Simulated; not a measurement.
Single run: NaGdO₂

The input file (plane waves):

```yaml
crystal:
  lattice:
    - [-2.34795868, 2.34795868, 5.2992924]
    - [2.34795868, -2.34795868, 5.2992924]
    - [2.34795868, 2.34795868, -5.2992924]
  atoms:
    - { symbol: O, position: [0.219, 0.219, 0.0] }
    - { symbol: O, position: [0.969, 0.469, 0.5] }
    - { symbol: O, position: [0.531, 0.031, 0.5] }
    - { symbol: O, position: [0.781, 0.781, 0.0] }
    - { symbol: Gd, position: [0.0, 0.0, 0.0], spin: -6.8 }
    - { symbol: Gd, position: [0.75, 0.25, 0.5], spin: 6.8 }
    - { symbol: Na, position: [0.5, 0.5, 0.0] }
    - { symbol: Na, position: [0.25, 0.75, 0.5] }
kpoints:
  mp_grid: { grid: [5, 5, 5], shift: [0, 0, 0] }
magnetization:
  spin_polarized: true
scf:
  occupations: { method: cold, width: 0.025 }
  lower_state_search: "off"
  n_extra_bands: 16
hamiltonian:
  pseudopotentials: { kind: paw }
  xc: pbe
  hubbard: { projectors: atomic, sites: [{ species: Gd, l: f, u_eff: 3.07 }] }
basis:
  ecutwfc: 420
output:
  forces: true
  stress: true
  eigenvalues: true
```

Run with:

```bash
dft run input.yaml --threads 1 --pin off --max-ram 2560MiB --backend cpu --events-out ev --progress --plain --runs-dir out
```

Origin of the cell: a database entry, scaled a little.

Output (shortened):

```
SCF iter   1: F=—  HF=-23913.253404 eV  Δρ=1.98e-1  dr2=9.95e0  dr2_m=3.97e1  M=0.000 μB ∫|m|=13.866 μB  defer=10
SCF iter   2: F=—  HF=-23906.123001 eV  S|Δr|=    0.00e0  Δρ=3.83e-2  dr2=1.32e0  dr2_m=1.14e0  M=0.000 μB ∫|m|=14.083 μB  defer=312
SCF iter   3: F=—  HF=-23910.424766 eV  S|Δr|=    0.00e0  Δρ=1.41e-2  dr2=7.47e-1  dr2_m=8.76e-3  M=0.000 μB ∫|m|=14.054 μB  defer=312
SCF iter   4: F=—  HF=-23914.771496 eV  S|Δr|=    0.00e0  Δρ=3.97e-3  dr2=5.28e-2  dr2_m=6.18e-4  M=0.000 μB ∫|m|=14.081 μB  defer=312
SCF iter   5: F=—  HF=-23916.674250 eV  S|Δr|=    0.00e0  Δρ=2.74e-3  dr2=2.19e-2  dr2_m=8.97e-4  M=0.000 μB ∫|m|=14.093 μB  defer=284
SCF iter   6: F=—  HF=-23917.575327 eV  S|Δr|=    0.00e0  Δρ=2.18e-3  dr2=1.23e-2  dr2_m=1.58e-3  M=0.000 μB ∫|m|=14.094 μB  defer=284
SCF iter   7: F=—  HF=-23918.465414 eV  S|Δr|=    0.00e0  Δρ=1.07e-3  dr2=1.82e-3  dr2_m=8.57e-4  M=0.000 μB ∫|m|=14.098 μB  defer=284
SCF iter   8: F=—  HF=-23918.466441 eV  S|Δr|=    0.00e0  Δρ=4.38e-4  dr2=5.81e-4  dr2_m=5.72e-5  M=0.000 μB ∫|m|=14.099 μB  defer=284
SCF iter   9: F=—  HF=-23918.466724 eV  S|Δr|=    0.00e0  Δρ=2.63e-4  dr2=3.34e-4  dr2_m=1.38e-5  M=0.000 μB ∫|m|=14.100 μB  defer=266
SCF iter  10: F=—  HF=-23918.466791 eV  S|Δr|=    0.00e0  Δρ=1.40e-4  dr2=7.05e-5  dr2_m=7.75e-6  M=0.000 μB ∫|m|=14.100 μB  defer=266
SCF iter  11: F=—  HF=-23918.466800 eV  S|Δr|=    0.00e0  Δρ=7.41e-5  dr2=3.03e-5  dr2_m=1.67e-7  M=0.000 μB ∫|m|=14.100 μB  defer=266
SCF iter  12: F=—  HF=-23918.466806 eV  S|Δr|=    0.00e0  Δρ=1.04e-5  dr2=6.81e-7  dr2_m=6.76e-10  M=0.000 μB ∫|m|=14.100 μB  defer=266
SCF iter  13: F=-23918.466806 eV  HF=-23918.466806 eV  S|Δr|=    0.00e0  Δρ=2.99e-6  dr2=4.54e-8  dr2_m=1.52e-9  M=0.000 μB ∫|m|=14.100 μB
SCF 1 converged in 13 iterations: F = -23918.466806 eV  dr2 = 4.54e-8
this state was not tested for a lower state beside it, because cold or Methfessel-Paxton smearing, or corrected tetrahedra, fill the levels in a way that the test cannot read (fill_not_monotonic; see scf.lower_state_search)
SCF converged after 13 iterations
Magnetization: 0.0000 μB (39.0000 up, 39.0000 down)
Absolute magnetization: 14.1014 μB (∫|ρ↑−ρ↓|, with the PAW one-centre terms)
Spin contamination: 7.0121 ħ² per cell (⟨S²⟩ above its minimum at these occupations)
Per-site moments (μB) at R_I (Å): [(-0.008626, 0.957450), (0.008626, 0.957450), (0.008626, 0.957450), (-0.008626, 0.957450), (-6.838869, 0.957450), (6.838869, 0.957450), (-0.000249, 0.977969), (0.000249, 0.977969)]
Free energy (F): -23918.466806 eV
Harris-Foulkes:  -23918.466806 eV  (|F-HF|=3.26e-8)
Internal energy: -23918.466806 eV  (E = F + TS)
E sigma→0 (E₀):  -23918.466806 eV
Fermi energy:    9.991587 eV
--- Per-component energies (eV) ---
  E_band       = -411.036387
  E_kinetic    = 1754.885600
  E_local      = -7615.574878  (includes V_loc(G=0)·N_el)
  E_nonlocal   = 994.772193
  E_hartree    = 2946.862389
  E_xc         = -847.280338
  E_vxc        = -992.418940  (∫ρ·V_xc dr)
  E_hubbard    = 0.352524  (on-site DFT+U / exact-exchange correction)
  E_vhub       = -21.128383  (the Hubbard potential's part of the band-sum identity)
  E_paw        = -14053.774190  (= ΣΔE_a)
  E_vpaw       = -425.310671  (= ΣTr[D̂ρ^β])
  E_aug_tail   = 0.009755  (compensation charges beyond the density's cutoff)
  E_ewald      = -7098.719861
  E_smearing   = -0.000000  (= −TS)
  Σ components = -23918.466806   (vs F -23918.466806, Δ=0.00e0)
--- Forces (eV/Å), atoms counted from 1 ---
  atom   1  O     -0.000000     0.000000     0.138586
  atom   2  O      0.000000     0.000000     0.138586
  atom   3  O      0.000000     0.000000    -0.138586
  atom   4  O     -0.000000     0.000000    -0.138586
  atom   5  Gd     0.000000     0.000000    -0.000000
  atom   6  Gd    -0.000000     0.000000     0.000000
  atom   7  Na    -0.000000    -0.000000    -0.000000
  atom   8  Na     0.000000     0.000000    -0.000000
  max |Σ_I F_I| component: 2.82e-17 eV/Å
--- Stress (GPa, compression-positive) ---
       -0.434092       0.000000       0.000000
        0.000000      -0.434092       0.000000
        0.000000       0.000000       1.387252
  P = ⅓ Tr σ = 0.1730 GPa (1.730 kbar)
Occupation matrices written to <dir>
```

Caveats: no spin-orbit coupling, though heavy elements are present; one start, so the magnetic state may not be the lowest.

It ran for 19 s on 1 thread of Intel(R) Xeon(R) 6975P-C (Granite Rapids), with other jobs on the host, peak memory 0.6 GiB, from the program's own first density.
